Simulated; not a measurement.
## Polymorphs of TmCd

All numbers below come from an electronic-structure code, DFT PBE, scalar-relativistic, plane waves, PAW, and for the lanthanide a 4f-in-core norm-conserving potential. All cells share a 690 eV cutoff and Γ-centred k meshes spaced at most about 0.3 Å⁻¹ (about 0.25 or finer for metals, 2π included). No spin polarisation.

Energies over the elements count from the elements' standard structures at the same level, with no fitted energy shifts.

Temperature and zero-point effects are left out. Only the structures computed here compete, so a lower one can exist.

Invented guesses and database cells were relaxed alike, and ends that match in structure were merged. ΔE counts from the first row. Coordination counts all near atoms (those within 1.25 times the shortest distance at each site; a plus sign parts nearer from farther groups). The ends were matched against large subsets of the Crystallography Open Database and the Materials Project, so a missing match doesn't prove that a structure is unreported.

```csv
#,reached from,type and space group,atoms,Å³/atom,coordination,ΔE (meV/atom),gap on mesh (eV),in databases
1,a cell as deposited in COD,"caesium chloride, Pm-3m (No. 221)",2,25.0,"Tm 8+6, Cd 8+6",0,0.00,COD
2,MgZr type (P-6m2),P-6m2 (No. 187),2,26.4,"Tm 12, Cd 12",235,0.00,no match
3,random cell,"NaTl (B32), Fd-3m (No. 227)",4,25.3,"Tm 8+6, Cd 8+6",305,0.00,no match
```

The lowest: Space group Pm-3m (No. 221), cubic, a = 3.684 Å. Around Tm lie 8 Cd at 3.19 Å and 6 Tm at 3.68 Å; around Cd lie 8 Tm at 3.19 Å and 6 Cd at 3.68 Å. Its energy over the elements is −0.34 eV/atom. It is a structure that the Crystallography Open Database (COD) lists.

```cif
data_structure
_symmetry_space_group_name_H-M 'P 1'
_symmetry_Int_Tables_number 1
_cell_length_a 3.6840
_cell_length_b 3.6840
_cell_length_c 3.6840
_cell_angle_alpha 90.000
_cell_angle_beta 90.000
_cell_angle_gamma 90.000
_cell_volume 50.00
loop_
_atom_site_label
_atom_site_type_symbol
_atom_site_fract_x
_atom_site_fract_y
_atom_site_fract_z
_atom_site_occupancy
Tm1 Tm 0.50000 0.50000 0.50000 1
Cd1 Cd 0.00000 0.00000 0.00000 1
```

The second: Space group P-6m2 (No. 187), hexagonal, a = 3.494 Å, c = 5.003 Å. Tm is surrounded by 6 Cd at 3.21 Å and 6 Tm at 3.49 Å; Cd has 6 Tm at 3.21 Å and 6 Cd at 3.49 Å. Counting all near atoms, the first has Tm 8+6, Cd 8+6 and the second has Tm 12, Cd 12. Cells relaxed within their symmetry can be saddle points. Some candidate types were left out of the draw beforehand, so a known form may be missing.

The lanthanide is trivalent by construction, without f bands, f moments or other valences. The reference runs of the other elements, and any phases without the lanthanide, used 420 eV, which shifts energies against them by under 10 meV/atom. The lanthanide's reference is the lowest of its hcp, dhcp and fcc cells.
